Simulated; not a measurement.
Runs of the program on NbRu. The structure is tetragonal, space group P4/mmm (No. 123). Conventional cell: a = 3.000 Å, b = 3.000 Å, c = 3.380 Å, α = 90.00°, β = 90.00°, γ = 90.00°. Ru (site symmetry 4/mmm) is surrounded by 8 Nb at 2.71 Å and 4 Ru at 3.00 Å. Nb (site symmetry 4/mmm) is surrounded by 8 Ru at 2.71 Å and 4 Nb at 3.00 Å.

```tsv
task	level	cell	points for each segment of the path	gap on the mesh (eV)	pressure (GPa)	relaxed volume (Å³/atom)
relaxation of cell and atoms	HSE06	relaxed	-	none	0.0	15.50
relaxation of cell and atoms	PBEsol0	relaxed	-	none	0.0	15.18
relaxation of cell and atoms	PBE0	relaxed	-	none	0.0	15.50
band structure	HSE06	as given	4	none	5.2	-
single point	PBE0	as given	-	none	(a)	-
```

Alike in all rows: potentials or basis built-in PAW; no spin polarisation; k mesh 5 × 5 × 4; cutoff (eV) 420; smearing fermi-dirac 0.05 eV; the mesh is coarse, so values aren't converged.

Problem. Estimate the missing entries.

Solution. (a) 5.4.

Caveats: all runs use coarse meshes; the PAW data sets come from PBE, with cores solved anew for the run's functional, which leaves a small shift of forces and pressure; the plane-wave basis is chosen anew once the cell has moved, so the energies of steps on either side of that aren't comparable (some runs); the thresholds are loose for stress (some runs).

A k mesh can miss the band edges, and the runs leave out spin-orbit coupling on Nb, Ru.

A gap of «none» marks a metal or a gap under the smearing width.

Wall time of the runs with 2 atoms in the input: PBE0 single point, 15 s; HSE06 cell relaxation, 37 s; HSE06 band structure, 40 s; PBEsol0 cell relaxation, 46 s; PBE0 cell relaxation, 53 s. They ran on one NVIDIA H100 GPU, with 2 threads of AMD EPYC 7R13 (Zen 3). Each time covers all that its run computed. The hosts were shared with other jobs. The program was a development build.
